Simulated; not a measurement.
# LiTiAlO4: do the settings matter for the field gradients?

This input was run with an electronic-structure code:

```yaml
crystal:
  lattice:
    - [-2.884044, 2.964947, 4.13849]
    - [2.884044, -2.964947, 4.13849]
    - [2.884044, 2.964947, -4.13849]
  atoms:
    - { symbol: Li, position: [0.121432, 0.871432, 0.25] }
    - { symbol: Li, position: [0.878568, 0.128568, 0.75] }
    - { symbol: Ti, position: [0.5, 0.5, 0.0] }
    - { symbol: Ti, position: [0.0, 0.5, 0.5] }
    - { symbol: Al, position: [0.5, 0.5, 0.5] }
    - { symbol: Al, position: [0.5, 0.0, 0.0] }
    - { symbol: O, position: [0.7367255, 0.257718, 0.0209925] }
    - { symbol: O, position: [0.7367255, 0.715733, 0.4790075] }
    - { symbol: O, position: [0.728812, 0.261859, 0.466953] }
    - { symbol: O, position: [0.294906, 0.261859, 0.033047] }
    - { symbol: O, position: [0.2632745, 0.742282, 0.9790075] }
    - { symbol: O, position: [0.2632745, 0.284267, 0.5209925] }
    - { symbol: O, position: [0.271188, 0.738141, 0.533047] }
    - { symbol: O, position: [0.705094, 0.738141, 0.966953] }
kpoints:
  mp_grid: { grid: [6, 6, 6] }
scf:
  occupations: { method: fermi_dirac, width: 0.02 }
  eigensolver: { kind: davidson }
hamiltonian:
  xc: pbe
  pseudopotentials: { kind: paw }
output:
  forces: true
  stress: true
  populations: true
  efg:
    quadrupole_moments_barn: { Li: -0.0401, Ti: 0.247, Al: 0.1466, O: -0.02558 }
    contact_densities: true
basis:
  precision: f64
```

It converged. Of its output the block on the nuclei alone is shown, without the SCF iterations, energies, forces and stress (one atom of each set):

```
--- PAW observables at the nuclei: V_zz in 10²¹ V/m², potentials from the cell's mean, atoms counted from 1 ---
  atom   1  Li V_zz =    -0.031924   η = 0.6262   by run symmetry: allowed   C_q = +0.0310 MHz
            electrostatic potential = -171.472405 V   contact ρ = 94.542943 e/Å³
  atom   3  Ti V_zz =    -4.350890   η = 0.0193   by run symmetry: allowed   C_q = -25.9854 MHz
            electrostatic potential = -2524.813432 V   contact ρ = 56791.839610 e/Å³
  atom   5  Al V_zz =    -1.024147   η = 0.8314   by run symmetry: allowed   C_q = -3.6304 MHz
            electrostatic potential = -1228.486725 V   contact ρ = 10078.263130 e/Å³
  atom   7  O  V_zz =    -1.413180   η = 0.5974   by run symmetry: allowed   C_q = +0.8741 MHz
            electrostatic potential = -622.524743 V   contact ρ = 2156.846170 e/Å³
  atom   9  O  V_zz =    -1.863585   η = 0.8746   by run symmetry: allowed   C_q = +1.1527 MHz
            electrostatic potential = -622.863426 V   contact ρ = 2156.183306 e/Å³
```

Q: Can these gradients be trusted, and how do they compare with a run on standard settings?

A: They agree with the standard run. Against the standard input the change is `scf.eigensolver.kind`: not typed → davidson; `basis.precision`: not typed → f64. A site carries the number of its first atom; V_zz in 10²¹ V/m².

```tsv
site	atom	V_zz standard	η standard	V_zz here	η here
Li	1	-0.032	0.63	-0.032	0.63
Ti	3	-4.35	0.02	-4.35	0.02
Al	5	-1.02	0.83	-1.02	0.83
O7	7	-1.41	0.60	-1.41	0.60
O9	9	-1.86	0.87	-1.86	0.87
```

All printed values agree. SCF iterations: 8 and 8.

Timing: of two timed runs behind this (inputs of 14 atoms), the shorter needed 29 s of wall time and the longer 34 s, on one thread of Arm Neoverse V2. Launch command: `dft run input.yaml --threads 1 --pin off --max-ram 2560MiB --backend cpu --events-out ev --progress --plain --runs-dir out`. The hosts were shared, so the times are rough. The program was a development build.
